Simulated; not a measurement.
**Ta2Se**

Level of theory: DFT, PBE, scalar-relativistic, collinear spin; plane waves to 420 eV with PAW datasets, Γ-centred 8×8×4 mesh, 0.05 eV Gaussian smearing; PAW files: the program's generated set soft_2.

```xyz
6
Lattice="3.3920 0.0000 0.0000 0.0000 3.3920 0.0000 0.0000 0.0000 10.5363" Properties=species:S:1:pos:R:3 pbc="T T T"
Ta    1.6960    0.0000    8.1440
Ta    0.0000    1.6960    2.3923
Ta    1.6960    0.0000    0.7593
Ta    0.0000    1.6960    9.7771
Se    1.6960    0.0000    3.6302
Se    0.0000    1.6960    6.9061
```

The chain of runs began from a cell as deposited in COD, expanded in volume. The relaxation kept the space group but changed the cell's proportions, one axis by 4 % at equal volume, so the results may not describe the measured structure. The database's entry of this formula in the relaxed cell's space group, P4/nmm, has axes of 3.375 × 3.375 × 9.832 Å and 18.66 Å³/atom (1989), the relaxed one 3.392 × 3.392 × 10.536 Å and 20.20.

Magnetic state: non-magnetic, site spin moments none.

The cell has space group P4/nmm (read at 0.01 Å). In it the stress is 0.00, 0.00, 0.00, 0.00, 0.00, 0.00 GPa and the largest force component 0.000 eV/Å. Each change below starts from this cell, without further relaxation. Stress is in GPa, positive in compression, in the order xx, yy, zz, yz, xz, xy; energies are counted from the cell above and are free energies with the smearing's entropy, which match forces and stress in a metal.

Q: One atom was moved along a Cartesian axis, and these forces appeared. Which atom, and about how far?
```
atom  Fx (eV/Å)      Fy      Fz
 Ta1      0.000   0.071   0.005
 Ta2      0.000  -0.323  -0.017
 Ta3      0.000   0.107   0.015
 Ta4      0.000  -0.041  -0.015
 Se5      0.000   0.235   0.013
 Se6      0.000  -0.049  -0.001
```

A: Atom 2 (Ta) is moved by 0.05 Å along y; the energy changes by 8.0 meV per cell.

Q: One atom was moved along a Cartesian axis, and these forces appeared. Which atom, and about how far?
```
atom  Fx (eV/Å)     Fy      Fz
 Ta1      0.104  0.000   0.010
 Ta2     -0.534  0.000  -0.042
 Ta3      0.181  0.000   0.035
 Ta4     -0.060  0.000  -0.037
 Se5      0.382  0.000   0.035
 Se6     -0.073  0.000  -0.003
```

A: Atom 2 (Ta) is moved by 0.08 Å along x; the energy changes by 20.8 meV per cell.

Q: What stress follows from an engineering strain of 3 % in yz, atoms carried along?

A: 0.14, 0.10, 0.09, -1.47, 0.00, 0.00 GPa; the energy changes by 16.3 meV per cell.
| atom | Fx (eV/Å) | Fy | Fz |
| --- | --- | --- | --- |
| Ta1 | 0.000 | -0.109 | 0.008 |
| Ta2 | 0.000 | 0.109 | -0.008 |
| Ta3 | 0.000 | -0.049 | 0.009 |
| Ta4 | 0.000 | 0.049 | -0.009 |
| Se5 | 0.000 | -0.207 | 0.013 |
| Se6 | 0.000 | 0.207 | -0.013 |
The change of the stress over the strain gives a clamped-atom stiffness of about 49 GPa for this component.
In a harmonic crystal the energy would rise by V(½Cε² − σ₀ε), with σ₀ the stress of the unstrained cell, = 16.7 meV, which matches.

Q: What stress follows from an engineering strain of 2 % in yz, atoms carried along?

A: 0.07, 0.04, 0.05, -0.95, 0.00, 0.00 GPa; the energy changes by 7.1 meV per cell.
```
atom  Fx (eV/Å)      Fy      Fz
 Ta1      0.000  -0.075   0.003
 Ta2      0.000   0.075  -0.003
 Ta3      0.000  -0.030   0.004
 Ta4      0.000   0.030  -0.004
 Se5      0.000  -0.137   0.006
 Se6      0.000   0.137  -0.006
```
The change of the stress over the strain gives a clamped-atom stiffness of about 48 GPa for this component.
In a harmonic crystal the energy would rise by V(½Cε² − σ₀ε), with σ₀ the stress of the unstrained cell, = 7.2 meV, which matches.

Q: All atoms and the cell are disturbed at random:
```xyz
6
Lattice="3.3987 0.0015 0.0231 0.0015 3.3666 -0.0163 0.0719 -0.0507 10.5001" Properties=species:S:1:pos:R:3 pbc="T T T"
Ta    1.7062   -0.0082    8.1614
Ta    0.0130    1.6668    2.4025
Ta    1.7276    0.0445    0.8198
Ta    0.0871    1.6462    9.6953
Se    1.7362   -0.0453    3.5907
Se    0.0458    1.5960    6.8408
```
Give the energy change, the stress and the forces.

A: 128.2 meV per cell; stress 1.51, 2.45, 2.46, 0.02, -0.73, -0.27 GPa.
```tsv
atom	Fx (eV/Å)	Fy	Fz
Ta1	0.273	-0.347	-0.674
Ta2	0.143	-0.042	-0.232
Ta3	-0.058	-0.401	-1.060
Ta4	-0.152	0.193	1.059
Se5	-0.146	0.267	0.798
Se6	-0.060	0.330	0.109
```

Q: All atoms and the cell are disturbed at random:
```
CELL_PARAMETERS angstrom
3.41741 0.00381 -0.00406
0.00381 3.37608 0.00958
-0.01261 0.02977 10.36890
ATOMIC_POSITIONS crystal
Ta 0.48173 0.00061 0.77414
Ta 0.00393 0.50604 0.22698
Ta 0.50058 0.98509 0.07348
Ta 0.02501 0.48413 0.92804
Se 0.49075 0.02805 0.34579
Se 0.99800 0.49608 0.65157
```
Give the energy change, the stress and the forces.

A: 133.3 meV per cell; stress 0.26, 1.82, 3.18, -1.12, 0.77, -0.49 GPa.
| atom | Fx (eV/Å) | Fy | Fz |
| --- | --- | --- | --- |
| Ta1 | 0.645 | -0.272 | -0.498 |
| Ta2 | -0.403 | 0.288 | 0.279 |
| Ta3 | 0.604 | 0.279 | -0.133 |
| Ta4 | -1.003 | 0.192 | -0.021 |
| Se5 | 0.335 | -0.561 | 0.236 |
| Se6 | -0.178 | 0.074 | 0.136 |

No spin–orbit coupling, a notable omission for heavy elements. The structure is built of weakly bound layers, and this functional has no dispersion term, so their spacing and all that hangs on it (volume, the soft elastic constants, low modes, dielectric constants) are poorly given.

Time and hardware: 7 timed runs behind this (inputs of 6 atoms) needed 22 to 62 s of wall time each (median 28 s), on 4 threads of Arm Neoverse V2. Launch command: `dft run input.yaml --threads 4 --pin off --max-ram 7168MiB --backend cpu --events-out ev --progress --plain --runs-dir out`. The hosts were shared with other jobs. The program was a development build.
